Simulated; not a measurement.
BaSrO2: what a change of scf.occupations.width does

Computed with a plane-wave PAW code (scalar-relativistic, PAW set soft_2): PBEsol, no spin polarisation, 420 eV cutoff, k-mesh 4×4×4. These are the settings of the reference run.

Cell:

```
cell
1.0
     3.7443   -6.4854    0.0000
     3.7443    2.1618   -6.1525
     3.7443    4.3236    6.1525
Ba Sr O
6 6 12
Direct
  0.8333 0.3333 0.3333
  0.3333 0.3333 0.3333
  0.1667 0.6667 0.6667
  0.6667 0.6667 0.6667
  0.0000 0.0000 0.0000
  0.5000 0.0000 0.0000
  0.6667 0.1667 0.6667
  0.1667 0.1667 0.6667
  0.0000 0.5000 0.0000
  0.5000 0.5000 0.0000
  0.8333 0.8333 0.3333
  0.3333 0.8333 0.3333
  0.5817 0.5917 0.3267
  0.0817 0.5917 0.3267
  0.9150 0.9250 0.6600
  0.4150 0.9250 0.6600
  0.7483 0.2583 0.9933
  0.2483 0.2583 0.9933
  0.7517 0.7417 0.0067
  0.2517 0.7417 0.0067
  0.0850 0.0750 0.3400
  0.5850 0.0750 0.3400
  0.9183 0.4083 0.6733
  0.4183 0.4083 0.6733
```

The reference run of this cell is solved again as a single point with these keys changed:

| key | reference run | changed run |
| --- | --- | --- |
| scf.occupations.width | 0.05 | 0.005 |

Task: How does the changed run end?

Result: 

| quantity | reference run | changed run |
| --- | --- | --- |
| energy, changed less reference (meV an atom) | 0 | 0.0 |
| pressure (GPa) | 0.0 | 0.0 |
| largest force (eV/Å) | 0.00 | 0.00 |
| gap on the mesh (eV) | 2.50 | 2.50 |

The results hardly move, so this setting matters little here. It took 7 iterations from the trained starting density.

Caveats: a single point, atoms not relaxed again; semilocal functionals make gaps too small and can close them.

Of two timed runs behind this (inputs of 24 atoms), the shorter took 8.3 s of wall time and the longer 12 s, on 8 threads of Intel Xeon 6975P-C (Granite Rapids). Among them: PBEsol single point, 12 s. Launch command: `dft run input.yaml --threads 8 --pin off --max-ram 14336MiB --backend cpu --events-out ev --progress --plain --runs-dir out`. The hosts were shared, and the program was a development build.
